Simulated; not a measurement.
**LaCuS2: field gradients at two levels of theory**

Cell: a computed structure from the Materials Project (it need not be an observed phase), atoms as given.

Space group P2_1/c (No. 14); a = 6.5934, b = 7.2991, c = 6.9393 Å, β = 97.93°.

```
site  Wyckoff  site symmetry       x       y       z
  La       4e              1  0.1887  0.0531  0.8001
  Cu       4e              1  0.5695  0.3359  0.0464
  S9       4e              1  0.9067  0.2740  0.0010
 S13       4e              1  0.5865  0.8838  0.7760
```

One atom of each set is listed.

First run. Method: Kohn–Sham DFT, PBE, plane waves and PAW, scalar-relativistic, 420 eV cutoff, Γ-centred 5×4×4 k-points, Fermi–Dirac smearing 0.02 eV.

| site | V_zz (10²¹ V/m²) | η |
| --- | --- | --- |
| La | -8.52 | 0.12 |
| Cu | 2.09 | 0.30 |
| S9 | 5.13 | 0.55 |
| S13 | 8.85 | 0.40 |

Second run. The same atoms and settings, except that the functional is r2SCAN and the cutoff is 500 eV.

Task: What does the second run give?

Result: 

| site | V_zz | η | change of V_zz |
| --- | --- | --- | --- |
| La | -8.74 | 0.07 | -0.22 |
| Cu | 2.56 | 0.25 | +0.47 |
| S9 | 4.88 | 0.59 | -0.25 |
| S13 | 8.48 | 0.36 | -0.37 |

The largest change of V_zz is on Cu, from 2.09 to 2.56. In per cent, |V_zz| changes by +3 on La, +22 on Cu, -5 to -4 on S (all sites that start above 0.5).

Without spin–orbit coupling (the program notes it for La) the gradients can shift by some per cent, and by up to a factor of two, as the program warns.

Run times: of two timed runs behind this (inputs of 16 atoms), the shorter took 37 s of wall time and the longer 76 s, on one thread of AMD EPYC 9R45 (Zen 5). Launch command: `dft run input.yaml --threads 1 --pin off --max-ram 2560MiB --backend cpu --events-out ev --progress --plain --runs-dir out`. The hosts were shared, and the program was a development build.
